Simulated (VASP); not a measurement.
**YbS under changes of volume**

One of the cells (23.327 Å³/atom); the others are scaled copies at fixed shape and fractional positions:

```
Yb S
1.0
     0.00000    2.85730    2.85730
     2.85730    0.00000    2.85730
     2.85730    2.85730    0.00000
Yb S
1 1
Cartesian
  2.8573 2.8573 2.8573
  0.0000 0.0000 0.0000
```

| Quantity | Value |
| --- | --- |
| Program | VASP 6.6.1 |
| Functional | PBEsol |
| Potentials or basis | VASP PAW PBE potentials, release 64 (Yb, S) |
| Cutoff | 520 eV |
| k mesh | 8 × 8 × 8 |
| Occupations | fermi-dirac, width 0.05 eV |
| Spin | collinear spin, ferromagnetic start |
| Starting moments | [1.0, 0.0] μB |

```csv
volume (Å³/atom),energy over the lowest point (meV/atom),pressure (GPa)
21.498,0.00,-3.4
21.955,?,?
22.413,26.23,-5.7
23.327,63.34,-7.5
23.785,85.18,-8.2
24.242,108.88,-9.5
```

What does the run at 21.955 Å³/atom give?

Energy over the lowest point 11.58 meV/atom; pressure -4.7 GPa.

Worked out: A Birch-Murnaghan fit of order 3 (a polynomial in V^(-2/3)) to the other rows has no minimum within the range. It gives 11.56 meV/atom at 21.955 Å³/atom, against the run's 11.58, and -dE/dV = -4.6 GPa, against -4.7.

Energies are extrapolated to zero smearing.

Caveats: the PAW data sets were made with another functional, which shifts forces and pressure a little; without U or exact exchange the f levels are misplaced, which can shift volumes.

Timing: 6 timed runs behind this (PBEsol equation of state; inputs of 2 atoms) took 2.4 to 3.1 min of wall time each (median 2.8 min), on one MPI rank of Intel Xeon Platinum 8259CL (Skylake/Cascade Lake). Launch command: `mpirun -np 1 vasp_std > vasp.out`. The hosts were shared, so the times are rough.
